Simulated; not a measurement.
The system is EuAl4.

```
CELL_PARAMETERS angstrom
-2.16794 2.16794 5.59596
2.16794 -2.16794 5.59596
2.16794 2.16794 -5.59596
ATOMIC_POSITIONS crystal
Eu 0.00000 0.00000 0.00000
Al 0.38578 0.38578 0.00000
Al 0.61422 0.61422 0.00000
Al 0.25000 0.75000 0.50000
Al 0.75000 0.25000 0.50000
```

The cell is a database's computed one.

- Program: an electronic-structure code
- Task: single point
- Functional: PBEsol
- Potentials or basis: built-in PAW
- Cutoff: 420 eV (not typed: the program's choice for these potentials)
- k mesh: 9 × 9 × 9
- Occupations: fermi-dirac, width 0.05 eV
- Spin: collinear spin, ferromagnetic start
- Starting moments: [7.0, 0.0, 0.0, 0.0, 0.0] μB

On this cell: pressure -1.6 GPa; largest force 0.149 eV/Å; net moment 6.95 μB per cell; site moments Eu +6.76; Al -0.01 μB; band gap on the k mesh none (metal or under the smearing width).

The same run follows on a disturbed copy (atoms moved at random, drawn with an rms of 0.05 Å):

```
CELL_PARAMETERS angstrom
-2.16794 2.16794 5.59596
2.16794 -2.16794 5.59596
2.16794 2.16794 -5.59596
ATOMIC_POSITIONS crystal
Eu 0.99295 0.99888 0.99648
Al 0.39396 0.40061 0.01253
Al 0.60981 0.61820 0.00373
Al 0.25335 0.74926 0.50689
Al 0.75223 0.24729 0.49527
```

Problem. What does the disturbed cell give?

Solution. The energy (extrapolated to zero smearing) moves by +6.2 meV/atom; pressure -1.7 GPa; largest force 0.617 eV/Å; net moment 6.95 μB per cell; site moments Eu +6.75; Al -0.01 μB; band gap on the k mesh none (metal or under the smearing width).

Forces on the atoms (eV/Å):
```
Eu   0.077  0.091  0.077
Al  -0.155 -0.097 -0.590
Al  -0.203  0.118  0.384
Al   0.093 -0.172  0.191
Al   0.188  0.060 -0.062
```

Stress tensor (GPa, compression positive):
```
-2.58  0.02  0.16
 0.02 -1.79 -0.30
 0.16 -0.30 -0.69
```

Caveats: spin-orbit coupling is left out, which moves the levels of the heavy elements; without U or exact exchange the f levels are misplaced, which can shift volumes; the PAW data sets come from PBE, with cores solved anew for the run's functional, which leaves a small shift of forces and pressure.

Of two timed runs behind this (PBEsol single point; inputs of 5 atoms), the shorter took 15 s of wall time and the longer 2 min, on 2 threads of Arm Neoverse V2. Launch command: `dft run input.yaml --threads 2 --pin off --max-ram 5632MiB --backend cpu --events-out ev --progress --plain --runs-dir out`. The hosts were shared with other jobs. The program was a development build.
